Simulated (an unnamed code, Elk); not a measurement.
## How settings move the results for LuAs

```xyz
2
Lattice="0.0000 2.8382 2.8382 2.8382 0.0000 2.8382 2.8382 2.8382 0.0000" Properties=species:S:1:pos:R:3 pbc="T T T"
Lu    2.8382    2.8382    2.8382
As    0.0000    0.0000    0.0000
```

Atoms are numbered in the order listed.

The cell is the one relaxed in the Materials Project (mp-2017), not relaxed further here; entries there can be hypothetical.

No spin–orbit coupling, which matters for the heavy atoms here.

Sphere radii of the base run: Lu 2.66, As 2.28 bohr.

Theory: Elk 11.2.3 with local patches, DFT, PBE, all-electron APW+lo, Dirac cores, scalar-relativistic bands.

The runs use a Γ-centred 9×9×9 k mesh, Fermi–Dirac smearing of 0.0272 eV, R·Kmax = 8 on the mean sphere radius, lmax = 10, no spin polarisation; the unnamed code's LAPW agrees with Elk's plain run of this crystal in finding no gap (where the two part, Elk's levels and gaps are left out). One setting is then changed at a time.

The energy still moves near the base value, so the base itself isn't converged in absolute energy; differences converge sooner.

| rgkmax | free energy less the base's (meV/atom) | Lu1 1s below the Fermi level (eV) | charge in the sphere of Lu1 (e) | loops | basis size at Γ |
| --- | --- | --- | --- | --- | --- |
| 8.0 (base) | 0.0 | 63160.59 | 68.977 | 19 | 223 |
| 4.5 | 2966 | 63160.06 | 68.853 | 17 | 81 |
| 5.5 | ? | 63160.26 | 68.929 | 16 | 113 |
| 7.5 | ? | 63160.57 | 68.974 | 18 | 191 |

Give the missing entry: row "7.5", column "free energy less the base's (meV/atom)".

54.0.

What belongs in the row "5.5", column "free energy less the base's (meV/atom)"?

1106.

Wall-clock with 2 atoms in the input: unnamed code, 26 s, on one thread (processor not recorded). The unnamed code was a development build.
